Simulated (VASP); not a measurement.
# Ti2O (P-3m1) in VASP: further runs

The runs below take Ti2O through single point, relaxation of the atoms, with HSE(alpha, omega), RPBE, PBE+ULG.

Everything below comes from runs of VASP 6.6.1. Logs are shortened: lines on timing, memory, paths and dates and some standing lists are left out, and cuts for length are marked.

### Step 1. The structure

Symmetry: P-3m1, No. 164, trigonal system. Conventional cell: a = 2.919 Å, b = 2.919 Å, c = 4.713 Å, α = 90.00°, β = 90.00°, γ = 120.00°. Ti (site symmetry 3m) has 3 O at 2.14 Å as nearest neighbours. Around O (site symmetry -3m) lie 6 Ti at 2.14 Å.

### Step 2. Single point, HSE(alpha, omega)

POSCAR reads:

```
Ti2O
1.0
    2.9194000000      0.0000000000      0.0000000000
   -1.4597000000      2.5282745638      0.0000000000
    0.0000000000      0.0000000000      4.7130000000
Ti O
2 1
Direct
    0.3333333333      0.6666666667      0.7212600000
    0.6666666667      0.3333333333      0.2787400000
    0.0000000000      0.0000000000      0.0000000000
```

INCAR.step1 reads:

```
SYSTEM = Ti2O
ALGO = Normal ; EDIFF = 1E-5
ENCUT = 520 ; GGA = PE
ISIF = 2 ; ISMEAR = -1
LASPH = .True. ; LREAL = .False.
LWAVE = .True. ; NBANDS = 22
NELM = 60 ; PREC = Accurate
SIGMA = 0.05
```

INCAR.step2 reads:

```
SYSTEM = Ti2O
AEXX = 0.05 ; ALGO = Normal
EDIFF = 1E-6 ; ENCUT = 520
GGA = PE ; HFSCREEN = 0.2
ISIF = 2 ; ISMEAR = -1
ISTART = 1 ; LASPH = .True.
LCHARG = .False. ; LHFCALC = .True.
LREAL = .False. ; LWAVE = .False.
NBANDS = 22 ; NELM = 60
PREC = Accurate ; PRECFOCK = Fast
SIGMA = 0.05
```

KPOINTS reads:

```
k-points
0
Gamma
  5 5 3
  0 0 0
```

Potentials or basis: VASP PAW PBE potentials, release 64 (Ti_sv, O).

Run with:

```sh
$ cat potpaw_PBE.64/Ti_sv/POTCAR potpaw_PBE.64/O/POTCAR > POTCAR
$ cp INCAR.step1 INCAR
$ mpirun -np 1 vasp_std > vasp.out
$ cp INCAR.step2 INCAR
$ mpirun -np 1 vasp_std > vasp.out
```

OUTCAR:

```text
SYSTEM = Ti2O
   AEXX = 0.05
   EDIFF = 1E-6
   ENCUT = 520
   GGA = PE
   HFSCREEN = 0.2
   ISIF = 2
   ISMEAR = -1
   ISTART = 1
   LASPH = .True.
   LHFCALC = .True.
   LREAL = .False.
   NELM = 60
   PREC = Accurate
   PRECFOCK = Fast

 ion  position               nearest neighbor table
   1  0.333  0.667  0.721-   3 2.14   3 2.14   3 2.14   2 2.68   2 2.68   2 2.68
   2  0.667  0.333  0.279-   3 2.14   3 2.14   3 2.14   1 2.68   1 2.68   1 2.68
   3  0.000  0.000  0.000-   1 2.14   2 2.14   1 2.14   2 2.14   2 2.14   1 2.14

  LATTYP: Found a hexagonal cell.
 ALAT       =     2.9194000000
 C/A-ratio  =     1.6143728163

  Lattice vectors:

 A1 = (   2.9194000000,   0.0000000000,   0.0000000000)
 A2 = (  -1.4597000000,   2.5282745638,   0.0000000000)
 A3 = (   0.0000000000,   0.0000000000,   4.7130000000)

Analysis of symmetry for initial positions (statically):
=====================================================================
 Subroutine PRICEL returns:
 Original cell was already a primitive cell.

 Routine SETGRP: Setting up the symmetry group for a
 hexagonal supercell.

 Subroutine GETGRP returns: Found 12 space group operations
 (whereof 12 operations were pure point group operations)
 out of a pool of 24 trial point group operations.

The static configuration has the point symmetry D_3d.

Analysis of symmetry for dynamics (positions and initial velocities):
=====================================================================
 Subroutine PRICEL returns:
 Original cell was already a primitive cell.

 Routine SETGRP: Setting up the symmetry group for a
 hexagonal supercell.

 Subroutine GETGRP returns: Found 12 space group operations
 (whereof 12 operations were pure point group operations)
 out of a pool of 24 trial point group operations.

The dynamic configuration has the point symmetry D_3d.

 Subroutine INISYM returns: Found 12 space group operations
 (whereof 12 operations are pure point group operations),
 and found     1 'primitive' translations

----------------------------------------------------------------------------------------

                                     Primitive cell

  volume of cell :      34.7869

  direct lattice vectors                    reciprocal lattice vectors
     2.919400000  0.000000000  0.000000000     0.342536138  0.197763331  0.000000000
    -1.459700000  2.528274564  0.000000000     0.000000000  0.395526662  0.000000000
     0.000000000  0.000000000  4.713000000     0.000000000  0.000000000  0.212179079

  length of vectors
     2.919400000  2.919400000  4.713000000     0.395526662  0.395526662  0.212179079

  position of ions in fractional coordinates (direct lattice)
     0.333333333  0.666666667  0.721260000
     0.666666667  0.333333333  0.278740000
     0.000000000  0.000000000  0.000000000

  ion indices of the primitive-cell ions
   primitive index   ion index
                 1           1
                 2           2
                 3           3

----------------------------------------------------------------------------------------

 KPOINTS: k-points

Automatic generation of k-mesh.
 Grid dimensions read from file:
 generate k-points for:    5    5    3

 Generating k-lattice:

  Cartesian coordinates                     Fractional coordinates (reciprocal lattice)
     0.068507228  0.039552666  0.000000000     0.200000000  0.000000000  0.000000000
     0.000000000  0.079105332  0.000000000     0.000000000  0.200000000  0.000000000
     0.000000000  0.000000000  0.070726360     0.000000000  0.000000000  0.333333333

  Length of vectors
     0.079105332  0.079105332  0.070726360

  Shift w.r.t. Gamma in fractional coordinates (k-lattice)
     0.000000000  0.000000000  0.000000000

 Subroutine IBZKPT returns following result:
 ===========================================

 Found     12 irreducible k-points:

 Following reciprocal coordinates:
            Coordinates               Weight
  0.000000  0.000000  0.000000      1.000000
  0.200000  0.000000  0.000000      6.000000
  0.400000 -0.000000  0.000000      6.000000
  0.200000  0.200000  0.000000      6.000000
  0.400000  0.200000  0.000000      6.000000
  0.000000  0.000000  0.333333      2.000000
  0.200000  0.000000  0.333333      6.000000
  0.000000  0.200000  0.333333      6.000000
  0.400000 -0.000000  0.333333      6.000000
  0.000000  0.400000  0.333333      6.000000
  0.200000  0.200000  0.333333     12.000000
  0.400000  0.200000  0.333333     12.000000
   k-points           NKPTS =     12   k-points in BZ     NKDIM =     75   number of bands    NBANDS=     22
   number of dos      NEDOS =    301   number of ions     NIONS =      3
   total plane-waves  NPLWV =  20736
   dimension x,y,z NGX =    24 NGY =   24 NGZ =   36
   dimension x,y,z NGXF=    48 NGYF=   48 NGZF=   72
   ions per type =               2   1
   NGX,Y,Z   is equivalent  to a cutoff of  13.67, 13.67, 12.70 a.u.
   NGXF,Y,Z  is equivalent  to a cutoff of  27.33, 27.33, 25.40 a.u.
 SYSTEM =  Ti2O
   PREC   = accura    normal or accurate (medium, high low for compatibility)
   ISTART =      1    job   : 0-new  1-cont  2-samecut
   ICHARG =      0    charge: 1-file 2-atom 10-const
   ISPIN  =      1    spin polarized calculation?
   LNONCOLLINEAR =      F non collinear calculations
   LSORBIT =      F    spin-orbit coupling
   LASPH  =      T    aspherical Exc in radial PAW
   ENCUT  =  520.0 eV  38.22 Ry    6.18 a.u.   5.43  5.43  8.76*2*pi/ulx,y,z
   NELM   =     60;   NELMIN=  2; NELMDL=  0     # of ELM steps
   EDIFF  = 0.1E-05   stopping-criterion for ELM
   LREAL  =      F    real-space projection
   EDIFFG = 0.1E-04   stopping-criterion for IOM
   NSW    =      0    number of steps for IOM
   IBRION =     -1    ionic relax: 0-MD 1-quasi-New 2-CG
   NFREE  =      0    steps in history (QN), initial steepest desc. (CG)
   ISIF   =      2    stress and relaxation
   ISYM   =      3    0-nonsym 1-usesym 2-fastsym
   POTIM  = 0.5000    time-step for ionic-motion
   TEBEG  =    0.0;   TEEND  =   0.0 temperature during run
   PSTRESS=    0.0 pullay stress
   NELECT =      30.0000    total number of electrons
   NUPDOWN=      -1.0000    fix difference up-down
   EMIN   =  10.00;   EMAX   =-10.00  energy-range for DOS
   EFERMI =   0.00;   METHOD = LEGACY
   ISMEAR =    -1;   SIGMA  =   0.05  broadening in eV -4-tet -1-fermi 0-gaus
   EFERMI_NEDOS =   21; number of points for ismear=-14 and -15
   IALGO  =     38    algorithm
   IMIX   =      1    mixing-type and parameters
     AMIX     =   0.40;   BMIX     =  1.00
     AMIX_MAG =   1.60;   BMIX_MAG =  1.00
  volume/ion in A,a.u.               =      11.60        78.25
  Fermi-wavevector in a.u.,A,eV,Ry     =   1.558273  2.944709 33.037859  2.428214
  Thomas-Fermi vector in A             =   2.661801
   LORBIT       =      0    0 simple, 1 ext, 2 COOP (PROOUT), +10 PAW based schemes
   GGA     = PE    functional components
   LHFCALC =     T    Hartree Fock is set to
   PRECFOCK=fast      Normal, Fast or Accurate (Low or Medium for compatibility)
   ENCUT4O =  -1.0   cutoff for four orbital integrals eV
   NKREDX  =     1    reduce k-point grid by
   NKREDY  =     1    reduce k-point grid by
   NKREDZ  =     1    reduce k-point grid by
   AEXX    =    0.0500 exact exchange contribution
   HFSCREEN=    0.2000 screening length (either q_TF or 0.3 A-1)
   HFSCREENC=   0.2000 screening length for correlation (either q_TF or 0.3 A-1)
   ENCUTFOCK=  -1.0 apply spherical cutoff to Coloumb kernel
   IVDW    =     0    specifies the selected vdW correction
   LEPSILON=     F    determine dielectric tensor
   LRPA    =     F    only Hartree local field effects (RPA)
 non-spin polarized calculation
  energy-cutoff  :      520.00
  volume of cell :       34.79
 maximum number of plane-waves:       953
 NGX is ok and might be reduce to    24
  NGX = 14; NGY = 14; NGZ = 24

 number of electron      29.9999990 magnetization

 Free energy of the ion-electron system (eV)
  ---------------------------------------------------
  ext. energy  EPLUGINS =         0.00000000
  ---------------------------------------------------
  free energy    TOTEN  =       -27.04539153 eV

  energy without entropy =      -27.03778903  energy(sigma->0) =      -27.04159028

 E-fermi :  10.3854     XC(G=0): -12.0656

 val. band max:       10.3743564145   @ k =   0.4000  -0.0000   0.3333
 cond. band min:      10.7166376203   @ k =   0.0000   0.0000   0.3333
 fundamental gap:      0.3422812058
 Fermi energy:        10.3854215228

 k-point     1 :       0.0000    0.0000    0.0000
  band No.  band energies     occupation
      1     -47.7088      2.00000
      2     -47.5261      2.00000
      3     -24.1190      2.00000
      4     -23.3268      2.00000
      5     -23.3268      2.00000
      6     -23.2195      2.00000
[... 14 lines left out ...]
     21      11.9591      0.00000
     22      14.7993      0.00000

 k-point     2 :       0.2000    0.0000    0.0000
  band No.  band energies     occupation
      1     -47.6648      2.00000
      2     -47.5128      2.00000
      3     -24.0024      2.00000
      4     -23.5551      2.00000
      5     -23.4062      2.00000
      6     -23.3921      2.00000
[... 14 lines left out ...]
     21      12.8575      0.00000
     22      13.7824      0.00000

 k-point     3 :       0.4000   -0.0000    0.0000
  band No.  band energies     occupation
      1     -47.5819      2.00000
      2     -47.5022      2.00000
      3     -23.9000      2.00000
      4     -23.8327      2.00000
      5     -23.6039      2.00000
      6     -23.4871      2.00000
[... 14 lines left out ...]
     21      13.6865      0.00000
     22      14.0381      0.00000
[... 176 lines left out ...]
 k-point    11 :       0.2000    0.2000    0.3333
  band No.  band energies     occupation
      1     -47.5876      2.00000
      2     -47.5145      2.00000
      3     -23.8775      2.00000
      4     -23.8111      2.00000
      5     -23.5725      2.00000
      6     -23.4110      2.00000
[... 14 lines left out ...]
     21      13.7285      0.00000
     22      14.1366      0.00000

 k-point    12 :       0.4000    0.2000    0.3333
  band No.  band energies     occupation
      1     -47.5412      2.00000
      2     -47.5137      2.00000
      3     -23.9290      2.00000
      4     -23.8612      2.00000
      5     -23.6562      2.00000
      6     -23.4985      2.00000
[... 14 lines left out ...]
     21      13.8558      0.00000
     22      14.4672      0.00000

------------------------ aborting loop because EDIFF is reached ----------------------------------------

  FORCE on cell =-STRESS in cart. coord.  units (eV):
  Direction    XX          YY          ZZ          XY          YZ          ZX
  --------------------------------------------------------------------------------------
  -------------------------------------------------------------------------------------
  Total        1.7939435      1.7939435      3.5157220     -0.0000000      0.0000000      0.0000000
  in kB       82.6235883     82.6235883    161.9234822     -0.0000000      0.0000000      0.0000000
  external PRESSURE =     109.0568863 kB  Pullay stress =       0.0000000 kB

 VOLUME and BASIS-vectors are now :
 -----------------------------------------------------------------------------
  energy-cutoff  :      520.00
  volume of cell :       34.79
      direct lattice vectors                 reciprocal lattice vectors
     2.919400000  0.000000000  0.000000000     0.342536138  0.197763331  0.000000000
    -1.459700000  2.528274564  0.000000000     0.000000000  0.395526662  0.000000000
     0.000000000  0.000000000  4.713000000     0.000000000  0.000000000  0.212179079

 POSITION                                       TOTAL-FORCE (eV/Angst)
 -----------------------------------------------------------------------------------
     -0.00000      1.68552      3.39930        -0.000000      0.000000      0.991281
      1.45970      0.84276      1.31370         0.000000     -0.000000     -0.991281
      0.00000      0.00000      0.00000         0.000000      0.000000      0.000000
 -----------------------------------------------------------------------------------
    total drift:                                0.000000     -0.000000      0.000000

  FREE ENERGIE OF THE ION-ELECTRON SYSTEM (eV)
  ---------------------------------------------------
  free  energy   TOTEN  =       -27.0453915271 eV

  energy  without entropy=      -27.0377890317  energy(sigma->0) =      -27.04159028
```

It took 18 min on 1 thread of Intel Xeon Platinum 8259CL at 2.50GHz (Skylake/Cascade Lake), shared host; peak memory 0.26 GiB.

What came out:

```yaml
Free_energy: -27.0454 eV
Pressure: 10.9 GPa
Largest_force: 0.991 eV/Å
Band_gap_on_the_k_mesh: none (metal or under the smearing width)
```

Forces on the atoms (eV/Å):
```
Ti   0.000  0.000  0.991
Ti   0.000  0.000 -0.991
O    0.000  0.000  0.000
```

Caveat: the k mesh is coarse (spacing up to 0.50 Å⁻¹), so the values aren't converged, least of all with exact exchange; the PAW data sets were made with another functional, which shifts forces and pressure a little.

### Step 3. Single point, HSE(alpha, omega)

POSCAR is that of step 2.

INCAR.step1 is that of step 2.

Changes to INCAR.step2 since step 2:

```diff
@@ -1,3 +1,3 @@
 SYSTEM = Ti2O
-AEXX = 0.05 ; ALGO = Normal
+AEXX = 0.1 ; ALGO = Normal
 EDIFF = 1E-6 ; ENCUT = 520
```

KPOINTS is that of step 2.

Potentials or basis: VASP PAW PBE potentials, release 64 (Ti_sv, O).

Run with:

```sh
$ cat potpaw_PBE.64/Ti_sv/POTCAR potpaw_PBE.64/O/POTCAR > POTCAR
$ cp INCAR.step1 INCAR
$ mpirun -np 1 vasp_std > vasp.out
$ cp INCAR.step2 INCAR
$ mpirun -np 1 vasp_std > vasp.out
```

OUTCAR:

```text
SYSTEM = Ti2O
   AEXX = 0.1
   EDIFF = 1E-6
   ENCUT = 520
   GGA = PE
   HFSCREEN = 0.2
   ISIF = 2
   ISMEAR = -1
   ISTART = 1
   LASPH = .True.
   LHFCALC = .True.
   LREAL = .False.
   NELM = 60
   PREC = Accurate
   PRECFOCK = Fast

 ion  position               nearest neighbor table
   1  0.333  0.667  0.721-   3 2.14   3 2.14   3 2.14   2 2.68   2 2.68   2 2.68
   2  0.667  0.333  0.279-   3 2.14   3 2.14   3 2.14   1 2.68   1 2.68   1 2.68
   3  0.000  0.000  0.000-   1 2.14   2 2.14   1 2.14   2 2.14   2 2.14   1 2.14

  LATTYP: Found a hexagonal cell.
 ALAT       =     2.9194000000
 C/A-ratio  =     1.6143728163

  Lattice vectors:

 A1 = (   2.9194000000,   0.0000000000,   0.0000000000)
 A2 = (  -1.4597000000,   2.5282745638,   0.0000000000)
 A3 = (   0.0000000000,   0.0000000000,   4.7130000000)

Analysis of symmetry for initial positions (statically):
=====================================================================
[... 164 lines left out ...]
  ext. energy  EPLUGINS =         0.00000000
  ---------------------------------------------------
  free energy    TOTEN  =       -28.18748386 eV

  energy without entropy =      -28.18042286  energy(sigma->0) =      -28.18395336

 E-fermi :  10.4383     XC(G=0): -11.6100

 val. band max:       10.4307821581   @ k =   0.4000  -0.0000   0.3333
 cond. band min:      10.8050878121   @ k =   0.0000   0.0000   0.3333
 fundamental gap:      0.3743056541
 Fermi energy:        10.4383017090

 k-point     1 :       0.0000    0.0000    0.0000
  band No.  band energies     occupation
      1     -48.6856      2.00000
      2     -48.5007      2.00000
      3     -24.7788      2.00000
      4     -23.9690      2.00000
      5     -23.9690      2.00000
      6     -23.8658      2.00000
[... 289 lines left out ...]
     21      14.0394      0.00000
     22      14.6601      0.00000

------------------------ aborting loop because EDIFF is reached ----------------------------------------

  FORCE on cell =-STRESS in cart. coord.  units (eV):
  Direction    XX          YY          ZZ          XY          YZ          ZX
  --------------------------------------------------------------------------------------
  -------------------------------------------------------------------------------------
  Total        1.5105640      1.5105640      3.2848278      0.0000000      0.0000000      0.0000000
  in kB       69.5719926     69.5719926    151.2891935      0.0000000      0.0000000      0.0000000
  external PRESSURE =      96.8110596 kB  Pullay stress =       0.0000000 kB

 VOLUME and BASIS-vectors are now :
 -----------------------------------------------------------------------------
  energy-cutoff  :      520.00
  volume of cell :       34.79
      direct lattice vectors                 reciprocal lattice vectors
     2.919400000  0.000000000  0.000000000     0.342536138  0.197763331  0.000000000
    -1.459700000  2.528274564  0.000000000     0.000000000  0.395526662  0.000000000
     0.000000000  0.000000000  4.713000000     0.000000000  0.000000000  0.212179079

 POSITION                                       TOTAL-FORCE (eV/Angst)
 -----------------------------------------------------------------------------------
     -0.00000      1.68552      3.39930        -0.000000     -0.000000      0.943304
      1.45970      0.84276      1.31370         0.000000      0.000000     -0.943304
      0.00000      0.00000      0.00000        -0.000000      0.000000      0.000000
 -----------------------------------------------------------------------------------
    total drift:                                0.000000     -0.000000      0.000000

  FREE ENERGIE OF THE ION-ELECTRON SYSTEM (eV)
  ---------------------------------------------------
  free  energy   TOTEN  =       -28.1874838571 eV

  energy  without entropy=      -28.1804228624  energy(sigma->0) =      -28.18395336
```

OSZICAR.step1:

```text
N       E                     dE             d eps       ncg     rms          rms(c)
DAV:   1     0.353373750105E+03    0.35337E+03   -0.15307E+04   528   0.171E+03
DAV:   2     0.119083080088E+02   -0.34147E+03   -0.32476E+03   558   0.492E+02
DAV:   3    -0.269974246147E+02   -0.38906E+02   -0.37894E+02   832   0.148E+02
DAV:   4    -0.299020109899E+02   -0.29046E+01   -0.28896E+01   694   0.359E+01
DAV:   5    -0.300133936537E+02   -0.11138E+00   -0.11137E+00   724   0.615E+00    0.176E+01
DAV:   6    -0.261099248626E+02    0.39035E+01   -0.20490E+01   696   0.439E+01    0.569E+00
DAV:   7    -0.259212961163E+02    0.18863E+00   -0.17163E+00   726   0.103E+01    0.335E+00
DAV:   8    -0.259155978249E+02    0.56983E-02   -0.24301E-01   668   0.420E+00    0.100E+00
DAV:   9    -0.259198506803E+02   -0.42529E-02   -0.47883E-02   820   0.197E+00    0.517E-01
DAV:  10    -0.259212316530E+02   -0.13810E-02   -0.79730E-03   642   0.820E-01    0.702E-02
DAV:  11    -0.259212085975E+02    0.23056E-04   -0.69183E-04   770   0.312E-01    0.490E-02
DAV:  12    -0.259212106056E+02   -0.20081E-05   -0.96469E-05   592   0.914E-02
   1 F= -.25921211E+02 E0= -.25917125E+02  d E =-.817120E-02
```

Wall time 24 min (1 thread of Intel Xeon Platinum 8259CL at 2.50GHz (Skylake/Cascade Lake), shared host); peak memory 0.26 GiB.

Results:

- Free energy: -28.1875 eV
- Pressure: 9.7 GPa
- Largest force: 0.943 eV/Å
- Band gap on the k mesh: none (metal or under the smearing width)

Forces in eV/Å, atoms in the order of the input:
```
Ti   0.000  0.000  0.943
Ti   0.000  0.000 -0.943
O    0.000  0.000  0.000
```

Stress tensor (GPa, compression positive):
```
 6.96  0.00  0.00
 0.00  6.96  0.00
 0.00  0.00 15.13
```

Caveat: the k mesh is coarse (spacing up to 0.50 Å⁻¹), so the values aren't converged, least of all with exact exchange; the PAW data sets were made with another functional, which shifts forces and pressure a little.

[end of part 1 of 3]
